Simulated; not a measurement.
**Calculated field gradients at the nuclei for Bi4Se3 at a changed volume**

The cell is an entry of the Crystallography Open Database (COD), relaxed with PBE at fixed cell and then changed (volume scaled by 1.06, ions relaxed).

Space group R-3m:H (No. 166); a = 4.3537, c = 40.7845 Å, γ = 120.00°.

```
site  Wyckoff  site symmetry       x       y       z
 Bi1       6c             3m  0.0000  0.0000  0.1455
 Bi3       6c             3m  0.0000  0.0000  0.2880
 Se5       6c             3m  0.0000  0.0000  0.4155
 Se7       3a            -3m  0.0000  0.0000  0.0000
```

One atom of each set is listed; the run and its k-mesh use a cell of 7 atoms with edges of 13.83, 13.83, 13.83 Å.

Level of theory: DFT, PBE, plane waves and PAW, scalar-relativistic, 420 eV cutoff, Γ-centred 13×13×13 k-points, Fermi–Dirac smearing 0.05 eV.

V_zz is the principal component of the electric field gradient with the largest magnitude, η = (V_xx − V_yy)/V_zz and C_Q = eQV_zz/h.

²⁰⁹Bi: I = 9/2, Q = -516.0 mb. Q values from Pyykkö, Mol. Phys. 116, 1328 (2018).

```csv
site,atoms,first shell,"V_xx, V_yy, V_zz (10²¹ V/m²)",η,C_Q (MHz)
Bi1,2,"3 Bi at 3.05 Å, 3 Se at 3.60 Å","-2.91, -2.91, 5.83",0.00,-72.7
Bi3,2,6 Se at 2.93–3.12 Å,"2.88, 2.88, -5.77",0.00,71.9
Se5,2,3 Bi at 2.93 Å,"2.03, 2.03, -4.06",0.00,–
Se7,1,6 Bi at 3.12 Å,"-0.88, -0.88, 1.77",0.00,–
```

An axis of threefold or higher order runs through Bi1, Bi3, Se5 and Se7, so V_zz lies along it and η is zero.

Se has no stable isotope with a ground-state quadrupole moment in the table, so no C_Q is given.

The run finds no gap above 0.1 eV (a metal, or nearly one), so the gradients can move by 10 % or more with the k-mesh. Spin–orbit coupling is left out, which by the program's warning shifts gradients at and beside heavy atoms such as Bi by some per cent, and by up to a factor of two.

The relaxation (4 steps) took 4.6 min of wall time (4.5 min of CPU time) and 2.7 GiB at its peak, on 1 thread of Intel Xeon 6975P-C (Granite Rapids) (x86_64; 16 cores open to the job, memory cap 3.0 GiB, no GPU), a shared host with a load of 0.2 a core.
